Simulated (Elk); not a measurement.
# KF (Carobbiite): the cost of one run

Computed with Elk 11.2.3 (patched build) (DFT TB-mBJ, all-electron APW+lo, scalar-relativistic unless said, unless a step's input says otherwise).

3 further runs of the same task are left out: 3 set aside as unsound or not needed.

### 1 The system as given

It takes space group Fm-3m (No. 225, cubic). Conventional cell: a = 5.344 Å, b = 5.344 Å, c = 5.344 Å, α = 90.00°, β = 90.00°, γ = 90.00°. Around K (site symmetry m-3m) lie 6 F at 2.67 Å. F (site symmetry m-3m) has 6 K at 2.67 Å as nearest neighbours.

Structure file:

```xyz
2
Lattice="0.0000 2.6719 2.6719 2.6719 0.0000 2.6719 2.6719 2.6719 0.0000" Properties=species:S:1:pos:R:3 pbc="T T T"
K     0.0000    0.0000    0.0000
F     2.6719    2.6719    2.6719
```

Cartesian axes are those of the input's lattice vectors. The structure goes back to a database entry.

### 2 TB-mBJ in place of LDA, ground state, Elk

File elk.in:

```
tasks
  0

xctype
  100 208 12

rgkmax
  7.5

gmaxvr
  14.0

lmaxapw
  9

lmaxo
  7

lmaxi
  2

nrmtscf
  1.5

lradstp
  4

nempty
  5

epspot
  0.6

epsengy
  1e-07

maxscl
  120

swidth
  0.001

mixtype
  1

beta0
  0.15

sppath
  './'

avec
  0.00000000000 5.04906474608 5.04906474608
  5.04906474608 0.00000000000 5.04906474608
  5.04906474608 5.04906474608 0.00000000000

atoms
  2
  'K.in'
  1
  0.000000000000 0.000000000000 0.000000000000   0.000 0.000 0.000
  'F.in'
  1
  0.500000000000 0.500000000000 0.500000000000   0.000 0.000 0.000

ngridk
  8 8 8
```

The species files are Elk's own, with muffin-tin radii of F 2, K 2.4 bohr and local orbitals added for K d.

Started as:

```console
$ OMP_NUM_THREADS=1 elk
```

What time and memory should one allow on 1 thread of Intel Xeon 6975P-C (Granite Rapids), shared host?

About 12 s, with a peak of 0.06 GiB.
